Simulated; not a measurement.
## RbMgPO₄, one structure, two calculations

Cell: a computed structure from the Materials Project (it need not be an observed phase).

```cif
data_RbMgPO4
_symmetry_space_group_name_H-M 'Pnma'
_symmetry_Int_Tables_number 62
_cell_length_a 8.9202
_cell_length_b 5.5167
_cell_length_c 9.9271
_cell_angle_alpha 90.000
_cell_angle_beta 90.000
_cell_angle_gamma 90.000
loop_
_atom_site_label
_atom_site_type_symbol
_atom_site_symmetry_multiplicity
_atom_site_Wyckoff_symbol
_atom_site_fract_x
_atom_site_fract_y
_atom_site_fract_z
Rb Rb 4 c 0.0011 0.2500 0.3189
Mg Mg 4 c 0.3253 0.2500 0.5815
P P 4 c 0.2874 0.7500 0.4149
O13 O 4 c 0.2235 0.7500 0.2704
O17 O 4 c 0.4599 0.7500 0.4115
O21 O 8 d 0.2286 0.9784 0.4903
```

One atom of each set is listed.

First run. The numbers come from a DFT calculation (PBE, plane waves and PAW, scalar-relativistic, 420 eV cutoff, Γ-centred 3×5×3 k-points, Fermi–Dirac smearing 0.02 eV).

```tsv
site	V_zz (10²¹ V/m²)	η
Rb	1.08	0.04
Mg	-0.92	0.26
P	-0.20	0.20
O13	9.22	0.09
O17	9.24	0.06
O21	8.80	0.11
```

Second run. The same atoms and settings, except that the functional is r2SCAN and the cutoff is 500 eV.

(1) What does the second run give?

Results:

(1) 

```tsv
site	V_zz	η	change of V_zz
Rb	1.06	0.06	-0.02
Mg	-0.92	0.24	0.00
P	-0.22	0.14	-0.02
O13	9.25	0.09	+0.03
O17	9.30	0.06	+0.06
O21	8.91	0.10	+0.11
```

The largest change of V_zz is on O21, from 8.80 to 8.91. In per cent, |V_zz| changes by -2 on Rb, 0 on Mg, 0 to +1 on O (all sites that start above 0.5). On P V_xx and V_yy change places (or their axes turn by over 50°), so the two values of η hide a larger change.

Without spin–orbit coupling (the program notes it for Rb) the gradients can shift by some per cent, and by up to a factor of two, as the program warns.
For the second run: The largest force is 0.5 eV/Å, so the atoms aren't at the calculated equilibrium and relaxing them would move these values.

Run times: of two timed runs behind this (inputs of 28 atoms), the shorter took 87 s of wall time and the longer 3.2 min, on one thread of Arm Neoverse V2. Launch command: `dft run input.yaml --threads 1 --pin off --max-ram 2560MiB --backend cpu --events-out ev --progress --plain --runs-dir out`. The hosts were shared with other jobs. The program was a development build.
